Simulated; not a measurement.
N (R-3c) from a database structure, relaxed with r2SCAN+rVV10. Space group R-3c (No. 167), trigonal; conventional cell a = 9.322 Å, c = 12.845 Å, 20.14 Å³ an atom. N is surrounded by 1 N at 1.09 Å.

```cif
data_structure
_symmetry_space_group_name_H-M 'R-3c:H'
_symmetry_Int_Tables_number 167
_cell_length_a 9.3217
_cell_length_b 9.3217
_cell_length_c 12.8445
_cell_angle_alpha 90.000
_cell_angle_beta 90.000
_cell_angle_gamma 120.000
_cell_volume 966.59
loop_
_atom_site_label
_atom_site_type_symbol
_atom_site_symmetry_multiplicity
_atom_site_Wyckoff_symbol
_atom_site_fract_x
_atom_site_fract_y
_atom_site_fract_z
_atom_site_occupancy
N1 N 36 f 0.45548 0.38897 0.10761 1
N2 N 12 c 0.33333 0.66667 0.62412 1
```

3 runs of the program on this cell differ in the functional (and in the settings that go with it). Levels are in eV from each run's valence top; v1 is the last filled band, c1 the first empty one.

Run A, mean stress +0.3 GPa (compression positive):
```
point     v2     v1    c1    c2
    Γ  -0.20   0.00  8.03  8.18
    T  -0.22  -0.22  8.27  8.27
   H₂  -0.20  -0.20  8.20  8.20
    L  -0.10  -0.10  8.11  8.11
   S₀  -0.16  -0.11  7.95  8.23
    F  -0.17  -0.11  7.95  8.23
```

Run B, mean stress -0.2 GPa (compression positive):
```
point     v2     v1    c1    c2
    Γ  -0.20   0.00  9.70  9.89
    T  -0.21  -0.21  9.99  9.99
   H₂  -0.19  -0.19  9.91  9.91
    L  -0.10  -0.10  9.80  9.80
   S₀  -0.17  -0.11  9.62  9.94
    F  -0.18  -0.11  9.62  9.94
```

Run C, mean stress -0.3 GPa (compression positive):
```
point     v2     v1     c1     c2
    Γ  -0.20   0.00  10.50  10.70
    T  -0.21  -0.21  10.80  10.80
   H₂  -0.19  -0.19  10.72  10.72
    L  -0.10  -0.10  10.60  10.60
   S₀  -0.17  -0.11  10.43  10.75
    F  -0.18  -0.11  10.43  10.75
```

Question: Match the runs to r2SCAN, HSE06, PBE0.

Answer: A is r2SCAN, B is HSE06, C is PBE0. In order of the gap: r2SCAN 7.95, HSE06 9.62, PBE0 10.43 eV.

Spin-unpolarised throughout; all numbers are computed.

The program warns that its thresholds are loose for a hybrid's stress.

The meshes of the hybrids are coarse, so their gaps aren't converged to the digits shown.

Timing: 6 timed runs behind this (inputs of 16 atoms) took 9.6 s to 2.1 min of wall time each (median 37 s), on one NVIDIA H100 GPU, with 2 threads of AMD EPYC 7R13 (Zen 3). Among them: PBE band structure, 9.6 s; r2SCAN single point, 10 s; PBE0 single point, 35 s; HSE06 single point, 39 s; r2SCAN+rVV10 relaxation, 2.1 min. Each time covers all that its run computed. The hosts were shared, and the program was a development build.
